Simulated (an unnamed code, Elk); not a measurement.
## What spin–orbit coupling does to the bands of ZrS

```
CELL_PARAMETERS angstrom
3.58774 0.00000 0.00000
0.00000 3.58774 0.00000
0.00000 0.00000 5.59907
ATOMIC_POSITIONS crystal
Zr 0.00000 0.50000 0.81686
Zr 0.50000 0.00000 0.18314
S 0.00000 0.50000 0.30192
S 0.50000 0.00000 0.69808
```

Atoms are numbered in the order listed.

The cell is the one relaxed in the Materials Project (mp-7859), not relaxed further here; entries there can be hypothetical.

Levels of theory: DFT, PBE, all-electron APW+lo, Dirac cores, scalar-relativistic bands (Elk 11.2.3 with local patches); DFT, PBE, all-electron APW+lo, Dirac cores, scalar-relativistic bands with second-variational spin-orbit coupling (Elk 11.2.3 with local patches).

Settings: a Γ-centred 8×8×5 k mesh, Fermi–Dirac smearing of 0.0544 eV, R·Kmax = 8 on the mean sphere radius, lmax = 10, no spin polarisation; Elk's stock basis has no local orbital for empty d or f shells, so empty levels can lie too high; the unnamed code's LAPW agrees with Elk's plain run of this crystal in finding no gap (where the two part, Elk's levels and gaps are left out).

Levels between -6 and 4 eV, each run counted from its own valence-band top where it has a gap, else its Fermi level. Scalar levels are listed once for both spins; with the coupling every spinor state is counted. Levels near the edges of the range can cross them.

Q: At Γ (0.000, 0.000, 0.000) the scalar-relativistic levels are -4.10 (×2), -3.59, -3.21 (×2), -3.21, -0.99, -0.15 (×2), 0.11, 0.80, 1.54, 1.57, 1.87, 3.56 (×2). What are they with spin–orbit coupling?

A: -4.15 (×2), -4.05 (×2), -3.60 (×2), -3.25 (×2), -3.20 (×2), -3.16 (×2), -0.99 (×2), -0.19 (×2), -0.12 (×2), 0.11 (×2), 0.80 (×2), 1.54 (×2), 1.57 (×2), 1.87 (×2), 3.52 (×2), 3.60 (×2).

Wall time with 4 atoms in the input: unnamed code, 87 s on one thread (processor not recorded). The unnamed code was a development build.
